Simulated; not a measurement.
# InP3: the cost of one run

Program: an electronic-structure code. Level of theory: DFT r2SCAN, scalar-relativistic, plane waves, PAW. These are calculated values, not measurements.

1 further run of the same task is left out (set aside as unsound or not needed).

### 1 The system as given

The structure is trigonal, space group R-3m (No. 166). The conventional cell has a = 7.483 Å, b = 7.483 Å, c = 10.108 Å, α = 90.00°, β = 90.00°, γ = 120.00°. In (site symmetry 3m) has 6 P at 2.66 to 2.92 Å as nearest neighbours. Around P (site symmetry m) lie 2 P at 2.21 Å and 2 In at 2.66 to 2.92 Å.

Structure file:

```cif
data_structure
_symmetry_space_group_name_H-M 'P 1'
_symmetry_Int_Tables_number 1
_cell_length_a 5.4788
_cell_length_b 5.4788
_cell_length_c 10.9575
_cell_angle_alpha 93.857
_cell_angle_beta 93.857
_cell_angle_gamma 86.143
_cell_volume 326.77
loop_
_atom_site_label
_atom_site_type_symbol
_atom_site_fract_x
_atom_site_fract_y
_atom_site_fract_z
_atom_site_occupancy
In1 In 0.72975 0.72975 0.13513 1
In2 In 0.72975 0.72975 0.63513 1
In3 In 0.27025 0.27025 0.36487 1
In4 In 0.27025 0.27025 0.86487 1
P1 P 0.75530 0.20171 0.39914 1
P2 P 0.75530 0.20171 0.89914 1
P3 P 0.20171 0.75530 0.39914 1
P4 P 0.20171 0.75530 0.89914 1
P5 P 0.20171 0.20171 0.12235 1
P6 P 0.20171 0.20171 0.62235 1
P7 P 0.24470 0.79829 0.10086 1
P8 P 0.24470 0.79829 0.60086 1
P9 P 0.79829 0.79829 0.37765 1
P10 P 0.79829 0.79829 0.87765 1
P11 P 0.79829 0.24470 0.10086 1
P12 P 0.79829 0.24470 0.60086 1
```

It is built from the cell relaxed beforehand with the same method (20.42 Å³/atom).

### 2 The reference cell

The cell is repeated 2 times, 16 atoms in all. Reference values: F = -31559.5805 eV; pressure -0.08 GPa; largest force 0.048 eV/Å; gap on the mesh none (metal). It was computed beforehand with the settings of the runs below.

### 3 Setting up pulling the crystal apart

The cut lies on the cell's a–b face, a (1 0 1) plane of area 29.95 Å², between layers 2.51 Å apart (In, P below, In, P above); the cell is 10.9 Å thick. Vector c is lengthened by d along the normal with the atoms' Cartesian places fixed: one unrelaxed cut per cell.

### 4 Point d = 1.00 Å

Contents of input.yaml:

```yaml
crystal:
  lattice:
    - [3.7414989589, -2.1601554311, -3.3692519835]
    - [0.0, 4.3203108622, -3.3692519835]
    - [8.2120494244, 4.7412289457, 7.2782371119]
  atoms:
    - { symbol: In, position: [0.720379935, 0.720379935, 0.8108142409] }
    - { symbol: In, position: [0.7256718748, 0.7256718748, 0.3527923085] }
    - { symbol: In, position: [0.2690361854, 0.2690361854, 0.1052296238] }
    - { symbol: In, position: [0.2637442456, 0.2637442456, 0.5632515562] }
    - { symbol: P, position: [0.753723785, 0.2001320863, 0.1366230802] }
    - { symbol: P, position: [0.7484318452, 0.1948401465, 0.5946450125] }
    - { symbol: P, position: [0.2001320863, 0.753723785, 0.1366230802] }
    - { symbol: P, position: [0.1948401465, 0.7484318452, 0.5946450125] }
    - { symbol: P, position: [0.1924777807, 0.1924777807, 0.7991098053] }
    - { symbol: P, position: [0.1977697205, 0.1977697205, 0.3410878729] }
    - { symbol: P, position: [0.2356923354, 0.7892840341, 0.7794207846] }
    - { symbol: P, position: [0.2409842752, 0.7945759739, 0.3213988522] }
    - { symbol: P, position: [0.7969383397, 0.7969383397, 0.1169340595] }
    - { symbol: P, position: [0.7916463999, 0.7916463999, 0.5749559918] }
    - { symbol: P, position: [0.7892840341, 0.2356923354, 0.7794207846] }
    - { symbol: P, position: [0.7945759739, 0.2409842752, 0.3213988522] }
basis:
  ecutwfc: 500
kpoints:
  mp_grid: { grid: [7, 7, 4] }
hamiltonian:
  xc: r2scan
scf:
  occupations: { method: gaussian, width: 0.15 }
output:
  forces: true
  stress: true
  eigenvalues: true
```

Command:

```
$ dft run input.yaml --threads 2 --pin off --max-ram 5120MiB --backend cpu --events-out ev --progress --plain --runs-dir out
```

What time and memory should one allow on 2 threads of Intel Xeon Platinum 8375C at 2.90GHz (Ice Lake), shared host?

About 89 s, with a peak of 2 GiB.
